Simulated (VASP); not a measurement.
**MoW under changes of volume**

One of the cells (15.547 Å³/atom); the others are scaled copies at fixed shape and fractional positions:

```
W Mo
1.0
     1.57382   -2.23278    0.00000
     1.57382    2.23278    0.00000
     0.00000    0.00000    4.42422
W Mo
1 1
Direct
  0.50000 0.50000 0.50000
  0.00000 0.00000 0.00000
```

The cell comes from a database or a generator and needn't be the stable form of this composition.

- Program: VASP 6.6.1
- Functional: PBEsol
- Potentials or basis: VASP PAW PBE potentials, release 64 (W_sv, Mo_sv)
- Cutoff: 520 eV
- k mesh: 8 × 8 × 6
- Occupations: fermi-dirac, width 0.05 eV
- Spin: no spin polarisation

```tsv
volume (Å³/atom)	energy over the lowest point (meV/atom)	pressure (GPa)
14.925	25.33	13.5
15.236	?	?
15.547	0.00	0.0
15.858	5.58	-5.7
16.169	21.70	-10.9
```

Task: What does the run at 15.236 Å³/atom give?

Result: Energy over the lowest point 6.12 meV/atom; pressure 6.4 GPa.

Worked out: A Birch-Murnaghan fit of order 2 (a polynomial in V^(-2/3)) to the other rows has its minimum at 15.55 Å³/atom with B0 = V·E''(V) = 301 GPa at fixed shape and positions, which overstates the stiffness. It gives 6.19 meV/atom at 15.236 Å³/atom, against the run's 6.12, and -dE/dV = 6.4 GPa, against 6.4.

Energies are extrapolated to zero smearing.

Caveats: the PAW data sets were made with another functional, which shifts forces and pressure a little.

Cost: 5 timed runs behind this (PBEsol equation of state; inputs of 2 atoms) took 17 to 22 s of wall time each (median 20 s), on one MPI rank of Intel Xeon 6975P-C (Granite Rapids). Launch command: `mpirun -np 1 vasp_std > vasp.out`. The hosts were shared with other jobs.
